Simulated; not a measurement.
A run of the program is set up as follows.

The input input.yaml:

```yaml
crystal:
  lattice:
    - [2.99455485, 0.0, 0.0]
    - [0.0, 2.99455485, 0.0]
    - [0.0, 0.0, 2.99455485]
  atoms:
    - { symbol: Ir, position: [0.5, 0.5, 0.5] }
    - { symbol: Al, position: [0.0, 0.0, 0.0] }
kpoints:
  mp_grid: { grid: [9, 9, 9] }
  band_path:
    path:
      - [0.0, 0.0, 0.0]
      - [0.0, 0.5, 0.0]
      - [0.5, 0.5, 0.0]
      - [0.0, 0.0, 0.0]
      - [0.5, 0.5, 0.5]
      - [0.0, 0.5, 0.0]
    npoints: 10
scf:
  occupations: { method: fermi_dirac, width: 0.05 }
hamiltonian:
  xc: pbe
  pseudopotentials:
    kind: all_electron
    lapw: { basis_error: 0.001 }
    relativity: none
output:
  forces: true
  stress: true
  eigenvalues: true
```

Potentials or basis: all-electron LAPW, non-relativistic.

Command:

```console
$ dft run input.yaml --threads 1 --pin off --max-ram 3072MiB --backend cpu --events-out ev --progress --plain --runs-dir out
```

(1) Estimate the band gap along the path.

(2) What does it give for the pressure?

## Answers

(1) none (metal or under the smearing width).

(2) 22.8 GPa.

Caveat: relativity is left out, which matters for the heavier elements; spin-orbit coupling is left out, which moves the levels of the heavy elements.

The PBE band structure behind this (2 atoms in its input) took 13 s (wall time) on one thread of Arm Neoverse V1, with a peak memory of 0.29 GiB. The host was shared with other jobs. The program was a development build.
